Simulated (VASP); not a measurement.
# CsI (Fm-3m) in VASP: further runs

One crystal, CsI, is run at these levels: PBEsol; tasks: single point.

Program: VASP 6.6.1. These are calculated values, not measurements. Logs are shortened: lines on timing, memory, paths and dates and some standing lists are left out, and cuts for length are marked.

## (1) Starting point

Symmetry: Fm-3m, No. 225, cubic system. Conventional cell: a = 7.810 Å, b = 7.810 Å, c = 7.810 Å, α = 90.00°, β = 90.00°, γ = 90.00°. Cs (site symmetry m-3m) has 6 I at 3.91 Å as nearest neighbours. I (site symmetry m-3m) is surrounded by 6 Cs at 3.91 Å.

The cell comes from a database or a generator and needn't be the stable form of this composition.

## (2) Single point, PBEsol

Contents of INCAR:

```
PREC     = Accurate       # precision mode
ENCUT    = 460            # plane-wave cutoff, eV
EDIFF    = 1E-4           # SCF threshold, eV
ISMEAR   = 0              # smearing method
SIGMA    = 0.05           # smearing width, eV
LREAL    = F              # projectors in reciprocal space
LASPH    = T              # aspherical terms in the spheres
NELM     = 100            # most SCF steps
ALGO     = Normal         # electronic algorithm
ISIF     = 2              # what is computed and relaxed
LWAVE    = F              # write WAVECAR
LCHARG   = F              # write CHGCAR
GGA      = PS             # functional
ADDGRID  = F
```

Contents of KPOINTS:

```
regular mesh
0
Gamma
  4 4 4
```

Contents of POSCAR:

```
CsI
1.0
    0.0000000000      3.9050812520      3.9050812520
    3.9050812520      0.0000000000      3.9050812520
    3.9050812520      3.9050812520      0.0000000000
Cs I
1 1
Direct
    0.0000000000      0.0000000000      0.0000000000
    0.5000000000      0.5000000000      0.5000000000
```

Potentials or basis: VASP PAW PBE potentials, release 64 (Cs_sv, I).

On the command line:

```console
$ cat potpaw_PBE.64/Cs_sv/POTCAR potpaw_PBE.64/I/POTCAR > POTCAR
$ mpirun -np 1 vasp_std > vasp.out
```

OUTCAR:

```text
PREC = Accurate
   ENCUT = 460
   EDIFF = 1E-4
   ISMEAR = 0
   LREAL = F
   LASPH = T
   NELM = 100
   ISIF = 2
   GGA = PS

 Found      8 irreducible k-points:

 Following reciprocal coordinates:
            Coordinates               Weight
  0.000000  0.000000  0.000000      1.000000
  0.250000  0.000000  0.000000      8.000000
  0.500000  0.000000  0.000000      4.000000
  0.250000  0.250000  0.000000      6.000000
  0.500000  0.250000  0.000000     24.000000
 -0.250000  0.250000  0.000000     12.000000
   k-points           NKPTS =      8   k-points in BZ     NKDIM =      8   number of bands    NBANDS=     12
   number of dos      NEDOS =    301   number of ions     NIONS =      2
   total plane-waves  NPLWV =  64000
   dimension x,y,z NGX =    40 NGY =   40 NGZ =   40
   dimension x,y,z NGXF=    80 NGYF=   80 NGZF=   80
   ions per type =               1   1
   NGX,Y,Z   is equivalent  to a cutoff of  12.04, 12.04, 12.04 a.u.
   NGXF,Y,Z  is equivalent  to a cutoff of  24.08, 24.08, 24.08 a.u.
 SYSTEM =  unknown system
   PREC   = accura    normal or accurate (medium, high low for compatibility)
   ISTART =      0    job   : 0-new  1-cont  2-samecut
   ICHARG =      2    charge: 1-file 2-atom 10-const
   ISPIN  =      1    spin polarized calculation?
   LNONCOLLINEAR =      F non collinear calculations
   LSORBIT =      F    spin-orbit coupling
   LASPH  =      T    aspherical Exc in radial PAW
   ENCUT  =  460.0 eV  33.81 Ry    5.81 a.u.   9.66  9.66  9.66*2*pi/ulx,y,z
   NELM   =    100;   NELMIN=  2; NELMDL= -5     # of ELM steps
   EDIFF  = 0.1E-03   stopping-criterion for ELM
   LREAL  =      F    real-space projection
   EDIFFG = 0.1E-02   stopping-criterion for IOM
   NSW    =      0    number of steps for IOM
   IBRION =     -1    ionic relax: 0-MD 1-quasi-New 2-CG
   NFREE  =      0    steps in history (QN), initial steepest desc. (CG)
   ISIF   =      2    stress and relaxation
   ISYM   =      2    0-nonsym 1-usesym 2-fastsym
   POTIM  = 0.5000    time-step for ionic-motion
   TEBEG  =    0.0;   TEEND  =   0.0 temperature during run
   PSTRESS=    0.0 pullay stress
   NELECT =      16.0000    total number of electrons
   NUPDOWN=      -1.0000    fix difference up-down
   EMIN   =  10.00;   EMAX   =-10.00  energy-range for DOS
   EFERMI =   0.00;   METHOD = LEGACY
   ISMEAR =     0;   SIGMA  =   0.05  broadening in eV -4-tet -1-fermi 0-gaus
   EFERMI_NEDOS =   21; number of points for ismear=-14 and -15
   IALGO  =     38    algorithm
   IMIX   =      4    mixing-type and parameters
     AMIX     =   0.40;   BMIX     =  1.00
     AMIX_MAG =   1.60;   BMIX_MAG =  1.00
  volume/ion in A,a.u.               =      59.55       401.87
  Fermi-wavevector in a.u.,A,eV,Ry     =   0.838445  1.584432  9.564767  0.702991
  Thomas-Fermi vector in A             =   1.952501
   LORBIT       =      0    0 simple, 1 ext, 2 COOP (PROOUT), +10 PAW based schemes
   GGA     = PS    functional components
   LHFCALC =     F    Hartree Fock is set to
   AEXX    =    0.0000 exact exchange contribution
   IVDW    =     0    specifies the selected vdW correction
   LEPSILON=     F    determine dielectric tensor
   LRPA    =     F    only Hartree local field effects (RPA)
 non-spin polarized calculation
 Gauss-broadening in eV      SIGMA  =   0.05
  energy-cutoff  :      460.00
  volume of cell :      119.10
 maximum number of plane-waves:      2698
 NGX is ok and might be reduce to    40
   NGX = 19   NGY = 19   NGZ = 19

 number of electron      15.9999997 magnetization

 Free energy of the ion-electron system (eV)
  ---------------------------------------------------
  ext. energy  EPLUGINS =         0.00000000
  ---------------------------------------------------
  free energy    TOTEN  =        -5.75459072 eV

  energy without entropy =       -5.75459072  energy(sigma->0) =       -5.75459072

 E-fermi :  -0.6060     XC(G=0):  -6.8761

 val. band max:       -0.8521916135   @ k =   0.0000   0.0000   0.0000
 cond. band min:       2.9229739021   @ k =   0.0000   0.0000   0.0000
 fundamental gap:      3.7751655156
 Fermi energy:        -0.6059562826

 k-point     1 :       0.0000    0.0000    0.0000
  band No.  band energies     occupation
      1     -20.7947      2.00000
      2     -11.0708      2.00000
      3      -7.5742      2.00000
      4      -7.5742      2.00000
      5      -7.5742      2.00000
      6      -0.8522      2.00000
      7      -0.8522      2.00000
      8      -0.8522      2.00000
      9       2.9230      0.00000
     10       4.7634      0.00000
     11       4.7634      0.00000
     12       4.7634      0.00000

 k-point     2 :       0.2500    0.0000    0.0000
  band No.  band energies     occupation
      1     -20.7909      2.00000
      2     -11.0898      2.00000
      3      -7.5760      2.00000
      4      -7.5760      2.00000
      5      -7.5546      2.00000
      6      -1.2986      2.00000
      7      -1.0285      2.00000
      8      -1.0285      2.00000
      9       3.9734      0.00000
     10       4.7956      0.00000
     11       5.3307      0.00000
     12       5.3307      0.00000

 k-point     3 :       0.5000    0.0000    0.0000
  band No.  band energies     occupation
      1     -20.7872      2.00000
      2     -11.1085      2.00000
      3      -7.5777      2.00000
      4      -7.5777      2.00000
      5      -7.5351      2.00000
      6      -1.6423      2.00000
      7      -1.1874      2.00000
      8      -1.1874      2.00000
      9       4.9043      0.00000
     10       5.4176      0.00000
     11       6.4659      0.00000
     12       6.4659      0.00000

 k-point     4 :       0.2500    0.2500    0.0000
  band No.  band energies     occupation
      1     -20.7898      2.00000
      2     -11.0762      2.00000
      3      -7.6066      2.00000
      4      -7.6066      2.00000
      5      -7.5722      2.00000
      6      -1.3531      2.00000
      7      -0.9195      2.00000
      8      -0.9195      2.00000
      9       3.9405      0.00000
     10       4.0245      0.00000
     11       5.6460      0.00000
     12       5.9485      0.00000

 k-point     5 :       0.5000    0.2500    0.0000
  band No.  band energies     occupation
      1     -20.7861      2.00000
      2     -11.0748      2.00000
      3      -7.6529      2.00000
      4      -7.6090      2.00000
      5      -7.5934      2.00000
      6      -1.3559      2.00000
      7      -1.1304      2.00000
      8      -1.0712      2.00000
      9       4.2741      0.00000
     10       5.2042      0.00000
     11       6.3620      0.00000
     12       6.5320      0.00000

 k-point     6 :      -0.2500    0.2500    0.0000
  band No.  band energies     occupation
      1     -20.7873      2.00000
      2     -11.0885      2.00000
      3      -7.6472      2.00000
      4      -7.5783      2.00000
      5      -7.5498      2.00000
      6      -1.4839      2.00000
      7      -1.1718      2.00000
      8      -1.0208      2.00000
      9       4.7563      0.00000
     10       4.8677      0.00000
     11       5.7877      0.00000
     12       5.9542      0.00000

 [... further k-points ...]
[... 5 lines left out ...]
  --------------------------------------------------------------------------------------
  -------------------------------------------------------------------------------------
  Total       -0.3979397     -0.3979397     -0.3979397     -0.0000000      0.0000000      0.0000000
  in kB       -5.3531281     -5.3531281     -5.3531281     -0.0000000      0.0000000      0.0000000
  external PRESSURE =      -5.3531281 kB  Pullay stress =       0.0000000 kB

 VOLUME and BASIS-vectors are now :
 -----------------------------------------------------------------------------
  energy-cutoff  :      460.00
  volume of cell :      119.10
      direct lattice vectors                 reciprocal lattice vectors
     0.000000000  3.905081252  3.905081252    -0.128038309  0.128038309  0.128038309
     3.905081252  0.000000000  3.905081252     0.128038309 -0.128038309  0.128038309
     3.905081252  3.905081252  0.000000000     0.128038309  0.128038309 -0.128038309

 POSITION                                       TOTAL-FORCE (eV/Angst)
 -----------------------------------------------------------------------------------
      0.00000      0.00000      0.00000         0.000000     -0.000000      0.000000
      3.90508      3.90508      3.90508        -0.000000      0.000000     -0.000000
 -----------------------------------------------------------------------------------
    total drift:                                0.000000     -0.000000     -0.000000

  FREE ENERGIE OF THE ION-ELECTRON SYSTEM (eV)
  ---------------------------------------------------
  free  energy   TOTEN  =        -5.7545907187 eV

  energy  without entropy=       -5.7545907187  energy(sigma->0) =       -5.75459072
```

It took 5.3 s on 1 thread of Intel Xeon 6975P-C (Granite Rapids), shared host; peak memory 0.23 GiB.

These settings aren't checked as converged: the numbers below hold their error.

Results:

- Free energy: -5.7546 eV
- Pressure: -0.5 GPa
- Band gap on the k mesh: 3.78 eV, direct

Caveat: the PAW data sets were made with another functional, which shifts forces and pressure a little; spin-orbit coupling is left out, which moves the levels of the heavy elements.

## (3) Single point, PBEsol

INCAR is that of step 2.

KPOINTS is that of step 2.

Contents of POSCAR:

```
CsI
1.0
    0.0000000000      3.9050812520      3.9050812520
    3.9050812520      0.0000000000      3.9050812520
    3.9050812520      3.9050812520      0.0000000000
Cs I
1 1
Direct
    0.0068730000      0.0052240000      0.0037130000
    0.4739350000      0.5114000000      0.5078310000
```

Potentials or basis: VASP PAW PBE potentials, release 64 (Cs_sv, I).

On the command line:

```console
$ cat potpaw_PBE.64/Cs_sv/POTCAR potpaw_PBE.64/I/POTCAR > POTCAR
$ mpirun -np 1 vasp_std > vasp.out
```

OUTCAR:

```text
PREC = Accurate
   ENCUT = 460
   EDIFF = 1E-4
   ISMEAR = 0
   LREAL = F
   LASPH = T
   NELM = 100
   ISIF = 2
   GGA = PS

 Found     36 irreducible k-points:

 Following reciprocal coordinates:
            Coordinates               Weight
  0.000000  0.000000  0.000000      1.000000
  0.250000  0.000000  0.000000      2.000000
  0.000000  0.250000  0.000000      2.000000
  0.000000  0.000000  0.250000      2.000000
  0.250000  0.250000  0.250000      2.000000
  0.500000  0.000000  0.000000      1.000000
   k-points           NKPTS =     36   k-points in BZ     NKDIM =     36   number of bands    NBANDS=     12
   number of dos      NEDOS =    301   number of ions     NIONS =      2
   total plane-waves  NPLWV =  64000
   dimension x,y,z NGX =    40 NGY =   40 NGZ =   40
   dimension x,y,z NGXF=    80 NGYF=   80 NGZF=   80
   ions per type =               1   1
   NGX,Y,Z   is equivalent  to a cutoff of  12.04, 12.04, 12.04 a.u.
   NGXF,Y,Z  is equivalent  to a cutoff of  24.08, 24.08, 24.08 a.u.
 SYSTEM =  unknown system
   PREC   = accura    normal or accurate (medium, high low for compatibility)
   ISTART =      0    job   : 0-new  1-cont  2-samecut
   ICHARG =      2    charge: 1-file 2-atom 10-const
   ISPIN  =      1    spin polarized calculation?
   LNONCOLLINEAR =      F non collinear calculations
[... 60 lines left out ...]

 k-point     1 :       0.0000    0.0000    0.0000
  band No.  band energies     occupation
      1     -20.7912      2.00000
      2     -11.0737      2.00000
      3      -7.5739      2.00000
      4      -7.5717      2.00000
      5      -7.5701      2.00000
      6      -0.8595      2.00000
      7      -0.8585      2.00000
      8      -0.8583      2.00000
      9       2.9235      0.00000
     10       4.7618      0.00000
     11       4.7750      0.00000
     12       4.7930      0.00000
[... 61 lines left out ...]
 k-point     6 :       0.5000    0.0000    0.0000
  band No.  band energies     occupation
      1     -20.7837      2.00000
      2     -11.1106      2.00000
      3      -7.5776      2.00000
      4      -7.5758      2.00000
      5      -7.5330      2.00000
      6      -1.6413      2.00000
      7      -1.1899      2.00000
      8      -1.1893      2.00000
      9       4.8927      0.00000
     10       5.4441      0.00000
     11       6.4454      0.00000
     12       6.4663      0.00000

 [... further k-points ...]
[... 5 lines left out ...]
  --------------------------------------------------------------------------------------
  -------------------------------------------------------------------------------------
  Total       -0.4000077     -0.3328137     -0.3434966      0.0048183     -0.0128111      0.0044510
  in kB       -5.3809465     -4.4770461     -4.6207536      0.0648160     -0.1723360      0.0598757
  external PRESSURE =      -4.8262487 kB  Pullay stress =       0.0000000 kB

 VOLUME and BASIS-vectors are now :
 -----------------------------------------------------------------------------
  energy-cutoff  :      460.00
  volume of cell :      119.10
      direct lattice vectors                 reciprocal lattice vectors
     0.000000000  3.905081252  3.905081252    -0.128038309  0.128038309  0.128038309
     3.905081252  0.000000000  3.905081252     0.128038309 -0.128038309  0.128038309
     3.905081252  3.905081252  0.000000000     0.128038309  0.128038309 -0.128038309

 POSITION                                       TOTAL-FORCE (eV/Angst)
 -----------------------------------------------------------------------------------
      0.03490      0.04134      0.04724         0.025118     -0.073711     -0.067938
      3.98018      3.83388      3.84781        -0.025118      0.073711      0.067938
 -----------------------------------------------------------------------------------
    total drift:                                0.000204     -0.000454     -0.000422

  FREE ENERGIE OF THE ION-ELECTRON SYSTEM (eV)
  ---------------------------------------------------
  free  energy   TOTEN  =        -5.7464816397 eV

  energy  without entropy=       -5.7464816397  energy(sigma->0) =       -5.74648164
```

OSZICAR:

```text
N       E                     dE             d eps       ncg     rms          rms(c)
DAV:   1     0.935575815329E+02    0.93558E+02   -0.55750E+03   864   0.974E+02
DAV:   2     0.276270438109E+01   -0.90795E+02   -0.84343E+02  1248   0.157E+02
DAV:   3    -0.574491477608E+01   -0.85076E+01   -0.84841E+01  1100   0.565E+01
DAV:   4    -0.588454511315E+01   -0.13963E+00   -0.13959E+00  1064   0.896E+00
DAV:   5    -0.588649663203E+01   -0.19515E-02   -0.19514E-02  1100   0.111E+00    0.141E+00
DAV:   6    -0.574860352233E+01    0.13789E+00   -0.20034E-01   988   0.196E+00    0.101E+00
DAV:   7    -0.573365527191E+01    0.14948E-01   -0.14403E-01  1056   0.168E+00    0.584E-01
DAV:   8    -0.574465354378E+01   -0.10998E-01   -0.13061E-02   960   0.707E-01    0.749E-02
DAV:   9    -0.574626175332E+01   -0.16082E-02   -0.23376E-03  1072   0.267E-01    0.778E-02
DAV:  10    -0.574646161983E+01   -0.19987E-03   -0.21199E-04   996   0.896E-02    0.169E-02
DAV:  11    -0.574648163973E+01   -0.20020E-04   -0.77534E-05   772   0.500E-02
   1 F= -.57464816E+01 E0= -.57464816E+01  d E =-.127025E-11
```

stdout:

```text
POSCAR found type information on POSCAR CsI
 POSCAR found :  2 types and       2 ions
 scaLAPACK will be used
 -----------------------------------------------------------------------------
|                                                                             |
|                                                                             |
|     You enforced a specific xc type in the INCAR file but a different       |
|     I HOPE YOU KNOW WHAT YOU ARE DOING!                                     |
|                                                                             |
 -----------------------------------------------------------------------------

 LDA part: xc-table for (Slater+PW92), standard interpolation
 POSCAR, INCAR and KPOINTS ok, starting setup
 FFT: planning ... GRIDC
 FFT: planning ... GRID_SOFT
 FFT: planning ... GRID
 WAVECAR not read
 entering main loop
```

Run time: 14 s. Hardware: 1 thread of Intel Xeon 6975P-C (Granite Rapids), shared host; peak memory 0.25 GiB.

These settings aren't checked as converged: the numbers below hold their error.

What came out:

```
Free energy            : -5.7465 eV
Pressure               : -0.5 GPa
Largest force          : 0.103 eV/Å
Band gap on the k mesh : 3.78 eV, direct
```

Caveat: the PAW data sets were made with another functional, which shifts forces and pressure a little; spin-orbit coupling is left out, which moves the levels of the heavy elements.

## (4) Single point, PBEsol

INCAR: that of step 3 with these lines changed.

```diff
@@ -2,3 +2,3 @@
 ENCUT    = 460            # plane-wave cutoff, eV
-EDIFF    = 1E-4           # SCF threshold, eV
+EDIFF    = 1E-5           # SCF threshold, eV
 ISMEAR   = 0              # smearing method
```

KPOINTS is that of step 3.

Contents of POSCAR:

```
CsI
1.0
    0.0000000000      3.9050812520      3.9050812520
    3.9050812520      0.0000000000      3.9050812520
    3.9050812520      3.9050812520      0.0000000000
Cs I
1 1
Direct
    0.0000000000      0.0000000000      0.0000000000
    0.5000000000      0.5000000000      0.5000000000
```

On the command line:

```console
$ cat potpaw_PBE.64/Cs_sv/POTCAR potpaw_PBE.64/I/POTCAR > POTCAR
$ mpirun -np 1 vasp_std > vasp.out
```

It took 5.7 s on 1 thread of Intel Xeon 6975P-C (Granite Rapids), shared host; peak memory 0.23 GiB.

These settings aren't checked as converged: the numbers below hold their error.

Results:

* Free energy: -5.7546 eV
* Pressure: -0.5 GPa
* Band gap on the k mesh: 3.78 eV, direct

Caveat: the PAW data sets were made with another functional, which shifts forces and pressure a little; spin-orbit coupling is left out, which moves the levels of the heavy elements.

## (5) Single point, PBEsol

INCAR is that of step 4.

KPOINTS is that of step 4.

Contents of POSCAR:

```
CsI
1.0
    0.0000000000      3.9050812520      3.9050812520
    3.9050812520      0.0000000000      3.9050812520
    3.9050812520      3.9050812520      0.0000000000
Cs I
1 1
Direct
    0.0068730000      0.0052240000      0.0037130000
    0.4739350000      0.5114000000      0.5078310000
```

On the command line:

```console
$ cat potpaw_PBE.64/Cs_sv/POTCAR potpaw_PBE.64/I/POTCAR > POTCAR
$ mpirun -np 1 vasp_std > vasp.out
```

Wall time 16 s (1 thread of Intel Xeon 6975P-C (Granite Rapids), shared host); peak memory 0.25 GiB.

These settings aren't checked as converged: the numbers below hold their error.

What came out:

```yaml
Free_energy: -5.7465 eV
Pressure: -0.5 GPa
Largest_force: 0.103 eV/Å
Band_gap_on_the_k_mesh: 3.78 eV, direct
```

Caveat: the PAW data sets were made with another functional, which shifts forces and pressure a little; spin-orbit coupling is left out, which moves the levels of the heavy elements.

## (6) Single point, PBEsol

INCAR: that of step 5 with these lines changed.

```diff
@@ -2,3 +2,3 @@
 ENCUT    = 460            # plane-wave cutoff, eV
-EDIFF    = 1E-5           # SCF threshold, eV
+EDIFF    = 1E-6           # SCF threshold, eV
 ISMEAR   = 0              # smearing method
@@ -13,2 +13,2 @@
 GGA      = PS             # functional
-ADDGRID  = F
+ADDGRID  = T
```

KPOINTS is that of step 5.

Contents of POSCAR:

```
CsI
1.0
    0.0000000000      3.9050812520      3.9050812520
    3.9050812520      0.0000000000      3.9050812520
    3.9050812520      3.9050812520      0.0000000000
Cs I
1 1
Direct
    0.0000000000      0.0000000000      0.0000000000
    0.5000000000      0.5000000000      0.5000000000
```

Potentials or basis: VASP PAW PBE potentials, release 64 (Cs_sv, I).

On the command line:

```console
$ cat potpaw_PBE.64/Cs_sv/POTCAR potpaw_PBE.64/I/POTCAR > POTCAR
$ mpirun -np 1 vasp_std > vasp.out
```

Run time: 12 s. Hardware: 1 thread of Intel Xeon 6975P-C (Granite Rapids), shared host; peak memory 0.36 GiB.

These settings aren't checked as converged: the numbers below hold their error.

What came out:

```yaml
Free_energy: -5.7546 eV
Pressure: -0.5 GPa
Band_gap_on_the_k_mesh: 3.78 eV, direct
```

Caveat: the PAW data sets were made with another functional, which shifts forces and pressure a little; spin-orbit coupling is left out, which moves the levels of the heavy elements.
